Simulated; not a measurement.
**YN: the effect of functional**

Crystal: YN.

```
Y N
1.0
     0.00000    2.47059    2.47059
     2.47059    0.00000    2.47059
     2.47059    2.47059    0.00000
Y N
1 1
Direct
  0.00000 0.00000 0.00000
  0.50000 0.50000 0.50000
```

The cell isn't the ideal one: volume scaled by 1.04.

Alike in all runs:

| Item | Value |
| --- | --- |
| Program | unnamed code |
| Task | single point |
| Potentials or basis | all-electron LAPW, scalar-relativistic |
| Basis error allowed | 0.001 eV/atom |
| k mesh | 9 × 9 × 9 |
| Occupations | fermi-dirac, width 0.05 eV |
| Spin | no spin polarisation |

```tsv
functional	cutoff	gap on the mesh (eV)	pressure (GPa)
LDA	238 eV (chosen from the basis error)	?	?
PBEsol	240 eV (chosen from the basis error)	0.22	-7.9
r2SCAN	239 eV (chosen from the basis error)	0.68	-4.4
```

Task: What does the run with functional LDA give?

Result: gap on the mesh 0.21 eV; pressure -11.6 GPa.

Caveats: an odd mesh through Γ misses points on the zone boundary, where band edges often lie.

Wall times with 2 atoms in the input: PBEsol single point, 7.9 s; LDA single point, 8.1 s; r2SCAN single point, 8.9 s. They ran on one thread of AMD EPYC 7R43 (Zen 3). This isn't a like-for-like benchmark. The hosts were shared, so the times are rough. The program was a development build.
